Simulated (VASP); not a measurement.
# ZrSe2 (P-3m1) in VASP: a series of runs, part 2 of 2

VASP 6.6.1. Earlier steps stand in the parts before.

### 3 Band structure, PBE

Contents of POSCAR:

```
ZrSe2
1.0
    3.7980000000      0.0000000000      0.0000000000
   -1.8990000000      3.2891644836      0.0000000000
    0.0000000000      0.0000000000      6.1920000000
Zr Se
1 2
Direct
    0.0000000000      0.0000000000      0.0000000000
    0.6666666667      0.3333333333      0.7500000000
    0.3333333333      0.6666666667      0.2500000000
```

Contents of INCAR.step1:

```
ALGO = Normal
EDIFF = 1E-6
ENCUT = 520
GGA = PE
ISIF = 2
ISMEAR = 0
LASPH = T
LCHARG = T
LMAXMIX = 4
LREAL = F
LWAVE = F
NBANDS = 19
NELM = 100
PREC = Accurate
SIGMA = 0.02
```

Contents of KPOINTS.step1:

```
k-points
0
Gamma
  8 8 6
```

Contents of INCAR.step2:

```
ALGO = Normal
EDIFF = 1E-6
ENCUT = 520
GGA = PE
ICHARG = 11
ISIF = 2
ISMEAR = 0
LASPH = T
LCHARG = F
LMAXMIX = 4
LREAL = F
LWAVE = F
NBANDS = 19
NELM = 100
PREC = Accurate
SIGMA = 0.05
```

Contents of KPOINTS.step2:

```
path GMKGALHA,LM,KH
20
line-mode
reciprocal
 0.0000000000  0.0000000000  0.0000000000  G
 0.5000000000  0.0000000000  0.0000000000  M

 0.5000000000  0.0000000000  0.0000000000  M
 0.3333333333  0.3333333333  0.0000000000  K

 0.3333333333  0.3333333333  0.0000000000  K
 0.0000000000  0.0000000000  0.0000000000  G

 0.0000000000  0.0000000000  0.0000000000  G
 0.0000000000  0.0000000000  0.5000000000  A

 0.0000000000  0.0000000000  0.5000000000  A
 0.5000000000  0.0000000000  0.5000000000  L

 0.5000000000  0.0000000000  0.5000000000  L
 0.3333333333  0.3333333333  0.5000000000  H

 0.3333333333  0.3333333333  0.5000000000  H
 0.0000000000  0.0000000000  0.5000000000  A

 0.5000000000  0.0000000000  0.5000000000  L
 0.5000000000  0.0000000000  0.0000000000  M

 0.3333333333  0.3333333333  0.0000000000  K
 0.3333333333  0.3333333333  0.5000000000  H
```

Potentials or basis: VASP PAW PBE potentials, release 64 (Zr_sv, Se).

Run with:

```sh
cat potpaw_PBE.64/Zr_sv/POTCAR potpaw_PBE.64/Se/POTCAR > POTCAR
cp INCAR.step1 INCAR
cp KPOINTS.step1 KPOINTS
mpirun -np 1 vasp_std > vasp.out
cp INCAR.step2 INCAR
cp KPOINTS.step2 KPOINTS
mpirun -np 1 vasp_std > vasp.out
```

OUTCAR:

```text
EDIFF = 1E-6
   ENCUT = 520
   GGA = PE
   ICHARG = 11
   ISIF = 2
   ISMEAR = 0
   LASPH = T
   LREAL = F
   NELM = 100
   PREC = Accurate

 ion  position               nearest neighbor table
   1  0.000  0.000  0.000-   2 2.68   3 2.68   2 2.68   3 2.68   2 2.68   3 2.68
   2  0.667  0.333  0.750-   1 2.68   1 2.68   1 2.68
   3  0.333  0.667  0.250-   1 2.68   1 2.68   1 2.68

  LATTYP: Found a hexagonal cell.
 ALAT       =     3.7980000000
 C/A-ratio  =     1.6303317536

  Lattice vectors:

 A1 = (   3.7980000000,   0.0000000000,   0.0000000000)
 A2 = (  -1.8990000000,   3.2891644836,   0.0000000000)
 A3 = (   0.0000000000,   0.0000000000,   6.1920000000)

Analysis of symmetry for initial positions (statically):
=====================================================================
 Subroutine PRICEL returns:
 Original cell was already a primitive cell.

 Routine SETGRP: Setting up the symmetry group for a
 hexagonal supercell.

[... 157 lines left out ...]
  free energy    TOTEN  =       -18.88751648 eV

  energy without entropy =      -18.88751647  energy(sigma->0) =      -18.88751647

 E-fermi :   4.4320     XC(G=0):  -9.4477

 val. band max:        4.2475187112   @ k =   0.0351   0.0351   0.0000
 cond. band min:       4.6151382654   @ k =   0.5000   0.0000   0.5000
 fundamental gap:      0.3676195542
 Fermi energy:         4.4320460335

 k-point     1 :       0.0000    0.0000    0.0000
  band No.  band energies     occupation
      1     -45.2303      2.00000
      2     -23.2824      2.00000
      3     -23.1705      2.00000
      4     -23.1705      2.00000
      5      -8.9662      2.00000
      6      -7.7099      2.00000
[... 505 lines left out ...]
      6      -7.7169      2.00000
[... 11 lines left out ...]
     18      10.4038      0.00000
     19      11.4368      0.00000

 [... further k-points ...]

------------------------ aborting loop because EDIFF is reached ----------------------------------------

  FORCE on cell =-STRESS in cart. coord.  units (eV):
  Direction    XX          YY          ZZ          XY          YZ          ZX
  --------------------------------------------------------------------------------------
  -------------------------------------------------------------------------------------
  Total        2.6490910      2.6490910      1.8690794     -0.0000000      0.0000000      0.0000000
  in kB       54.8701271     54.8701271     38.7138911     -0.0000000      0.0000000      0.0000000
  external PRESSURE =      49.4847151 kB  Pullay stress =       0.0000000 kB

 VOLUME and BASIS-vectors are now :
 -----------------------------------------------------------------------------
  energy-cutoff  :      520.00
  volume of cell :       77.35
      direct lattice vectors                 reciprocal lattice vectors
     3.798000000  0.000000000  0.000000000     0.263296472  0.152014289  0.000000000
    -1.899000000  3.289164484  0.000000000     0.000000000  0.304028578  0.000000000
     0.000000000  0.000000000  6.192000000     0.000000000  0.000000000  0.161498708

 POSITION                                       TOTAL-FORCE (eV/Angst)
 -----------------------------------------------------------------------------------
      0.00000      0.00000      0.00000         0.000000      0.000000      0.000000
      1.89900      1.09639      4.64400        -0.000000     -0.000000     -0.136171
     -0.00000      2.19278      1.54800         0.000000      0.000000      0.136171
 -----------------------------------------------------------------------------------
    total drift:                               -0.000000     -0.000000     -0.000000

  FREE ENERGIE OF THE ION-ELECTRON SYSTEM (eV)
  ---------------------------------------------------
  free  energy   TOTEN  =       -18.8875164756 eV

  energy  without entropy=      -18.8875164736  energy(sigma->0) =      -18.88751647
```

OUTCAR.step1:

```text
EDIFF = 1E-6
   ENCUT = 520
   GGA = PE
   ISIF = 2
[... 756 lines left out ...]
      0.00000      0.00000      0.00000        -0.000000      0.000000      0.000000
      1.89900      1.09639      4.64400         0.000000      0.000000     -0.300678
     -0.00000      2.19278      1.54800        -0.000000      0.000000      0.300678
 -----------------------------------------------------------------------------------
    total drift:                               -0.000000     -0.000000     -0.000000

  FREE ENERGIE OF THE ION-ELECTRON SYSTEM (eV)
  ---------------------------------------------------
  free  energy   TOTEN  =       -19.5650104401 eV

  energy  without entropy=      -19.5650104401  energy(sigma->0) =      -19.56501044
```

What came out:

```
Band gap on the k mesh  : 0.37 eV, indirect (least direct gap 1.05 eV)
Band gap along the path : 0.37 eV, indirect (least direct gap 1.05 eV)
```

Levels at the corners of the path, in eV from the valence-band top:
| point | band 8 | band 9 | band 10 | band 11 | band 12 | band 13 | band 14 | band 15 | band 16 | band 17 |
| --- | --- | --- | --- | --- | --- | --- | --- | --- | --- | --- |
| Γ | -2.74 | -2.74 | -0.06 | -0.06 | -0.01 | 1.05 | 1.05 | 1.58 | 4.33 | 4.33 |
| M | -2.94 | -2.68 | -2.51 | -2.14 | -1.37 | 0.57 | 2.51 | 2.85 | 4.85 | 5.06 |
| M | -2.94 | -2.68 | -2.51 | -2.14 | -1.37 | 0.57 | 2.51 | 2.85 | 4.85 | 5.06 |
| K | -3.56 | -3.56 | -2.32 | -2.32 | -1.75 | 1.69 | 2.60 | 2.60 | 4.07 | 4.07 |
| K | -3.56 | -3.56 | -2.32 | -2.32 | -1.75 | 1.69 | 2.60 | 2.60 | 4.07 | 4.07 |
| Γ | -2.74 | -2.74 | -0.06 | -0.06 | -0.01 | 1.05 | 1.05 | 1.58 | 4.33 | 4.33 |
| Γ | -2.74 | -2.74 | -0.06 | -0.06 | -0.01 | 1.05 | 1.05 | 1.58 | 4.33 | 4.33 |
| A | -2.69 | -2.69 | -2.06 | -0.23 | -0.23 | 1.02 | 1.02 | 1.96 | 4.72 | 4.72 |
| A | -2.69 | -2.69 | -2.06 | -0.23 | -0.23 | 1.02 | 1.02 | 1.96 | 4.72 | 4.72 |
| L | -3.60 | -2.68 | -2.53 | -1.06 | -0.99 | 0.37 | 2.50 | 2.83 | 4.49 | 4.99 |
| L | -3.60 | -2.68 | -2.53 | -1.06 | -0.99 | 0.37 | 2.50 | 2.83 | 4.49 | 4.99 |
| H | -3.72 | -3.36 | -2.36 | -2.01 | -2.01 | 1.75 | 2.20 | 2.20 | 4.86 | 4.86 |
| H | -3.72 | -3.36 | -2.36 | -2.01 | -2.01 | 1.75 | 2.20 | 2.20 | 4.86 | 4.86 |
| A | -2.69 | -2.69 | -2.06 | -0.23 | -0.23 | 1.02 | 1.02 | 1.96 | 4.72 | 4.72 |
| L | -3.60 | -2.68 | -2.53 | -1.06 | -0.99 | 0.37 | 2.50 | 2.83 | 4.49 | 4.99 |
| M | -2.94 | -2.68 | -2.51 | -2.14 | -1.37 | 0.57 | 2.51 | 2.85 | 4.85 | 5.06 |
| K | -3.56 | -3.56 | -2.32 | -2.32 | -1.75 | 1.69 | 2.60 | 2.60 | 4.07 | 4.07 |
| H | -3.72 | -3.36 | -2.36 | -2.01 | -2.01 | 1.75 | 2.20 | 2.20 | 4.86 | 4.86 |

Caveat: the log is that of the step along the path at fixed density, whose energy, stress, charges and moments have no meaning; this functional lacks dispersion, which binds the layers, so the pressure and a relaxed spacing across them are unreliable.

### 4 Against experiment

Step 2. Measured gap of ZrSe2: 1.2 eV (indirect; quoted in “Stress-Tuned Optical Transitions in Layered 1T-MX2 (M= Hf, Zr, Sn; X= S, Se) Crystals”, 2022, arxiv:2210.12074). This calculation gives 0.28 eV (-0.92 eV). Spin-orbit coupling on Se, Zr is left out. The value is that of LDA, without temperature or zero-point motion. Semilocal functionals fall short of measured gaps as a rule.

Step 3. Against the measured gap of ZrSe2, 1.2 eV (indirect; quoted in “Stress-Tuned Optical Transitions in Layered 1T-MX2 (M= Hf, Zr, Sn; X= S, Se) Crystals”, 2022, arxiv:2210.12074), the calculated 0.37 eV is off by -0.83 eV. Spin-orbit coupling on Se, Zr is left out. The value is that of PBE, without temperature or zero-point motion. Semilocal functionals fall short of measured gaps as a rule.
